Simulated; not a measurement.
## SrC2: the effect of functional

The system is SrC2.

```xyz
3
Lattice="-2.0152 2.0152 3.3139 2.0152 -2.0152 3.3139 2.0152 2.0152 -3.3139" Properties=species:S:1:pos:R:3 pbc="T T T"
Sr    0.0000    0.0000    0.0000
C     0.0000    0.0000    3.8972
C     0.0000    0.0000    2.7307
```

The cell isn't the ideal one: volume scaled by 0.94.

Alike in all runs:

| Quantity | Value |
| --- | --- |
| Program | unnamed code |
| Task | single point |
| Potentials or basis | all-electron LAPW, scalar-relativistic |
| Basis error allowed | 0.002 eV/atom |
| k mesh | 9 × 9 × 9 |
| Occupations | fermi-dirac, width 0.05 eV |
| Spin | no spin polarisation |

```csv
functional,cutoff,gap on the mesh (eV),pressure (GPa),largest force (eV/Å)
LDA,722 eV (chosen from the basis error),1.72,8.6,8.67
PBEsol,717 eV (chosen from the basis error),?,?,?
r2SCAN,716 eV (chosen from the basis error),2.22,12.7,8.61
```

What does the run with functional PBEsol give?

gap on the mesh 1.75 eV; pressure 11.4 GPa; largest force 9.30 eV/Å.

Caveats: an odd mesh through Γ misses points on the zone boundary, where band edges often lie; forces of over 1 eV/Å show positions far from the minimum, so gaps and moduli don't describe the material at rest.

Runs at the PBE level aren't shown here.

Wall times with 3 atoms in the input: LDA single point, 48 s; r2SCAN single point, 51 s; PBEsol single point, 54 s. They ran on 2 threads of Arm Neoverse V1. Launch command: `dft run input.yaml --threads 2 --pin off --max-ram 6144MiB --backend cpu --events-out ev --progress --plain --runs-dir out`. This isn't a like-for-like benchmark. The hosts were shared with other jobs. The program was a development build.
